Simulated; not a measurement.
Zr5Al3, one structure, two calculations

Cell: a computed structure from the Materials Project (it need not be an observed phase), atoms as given.

Space group P6_3/mcm (No. 193); a = 8.3453, c = 5.5418 Å, γ = 120.00°.

| site | Wyckoff | site symmetry | x | y | z |
| --- | --- | --- | --- | --- | --- |
| Zr1 | 4d | 3.2 | 0.6667 | 0.3333 | 0.5000 |
| Zr5 | 6g | m2m | 0.0000 | 0.7611 | 0.7500 |
| Al | 6g | m2m | 0.0000 | 0.3931 | 0.7500 |

One atom of each set is listed.

First run. Computed with an electronic-structure code: DFT, PBE, plane waves and PAW, scalar-relativistic, 420 eV cutoff, Γ-centred 5×5×6 k-points, Fermi–Dirac smearing 0.05 eV.

```csv
site,V_zz (10²¹ V/m²),η
Zr1,11.90,0.00
Zr5,-5.40,0.68
Al,1.16,0.66
```

Second run. The same atoms and settings, except that the functional is r2SCAN and the cutoff is 500 eV.

Question: Given the first result, estimate the second.

Answer: 

```csv
site,V_zz,η,change of V_zz
Zr1,13.24,0.00,+1.34
Zr5,-4.99,0.85,+0.41
Al,1.08,0.67,-0.08
```

The largest change of V_zz is on Zr1, from 11.90 to 13.24. In per cent, |V_zz| changes by -8 to +11 on Zr (all sites that start above 2). Where |V_zz| stays above 0.1, η moves most on Zr5, from 0.68 to 0.85.

The run finds no gap above 0.1 eV (a metal, or nearly one), so the gradients can move by 10 % or more with the k-mesh. Without spin–orbit coupling (the program notes it for Zr) the gradients can shift by some per cent, and by up to a factor of two, as the program warns.
For the second run: With these PAW files V_zz is typically within 2 to 3 % of all-electron values, but misses above 10 % occur on Al.

Cost: of two timed runs behind this (inputs of 16 atoms), the shorter needed 27 s of wall time and the longer 55 s, on one thread of Intel Xeon 6975P-C (Granite Rapids). Launch command: `dft run input.yaml --threads 1 --pin off --max-ram 2560MiB --backend cpu --events-out ev --progress --plain --runs-dir out`. The hosts were shared, so the times are rough. The program was a development build.
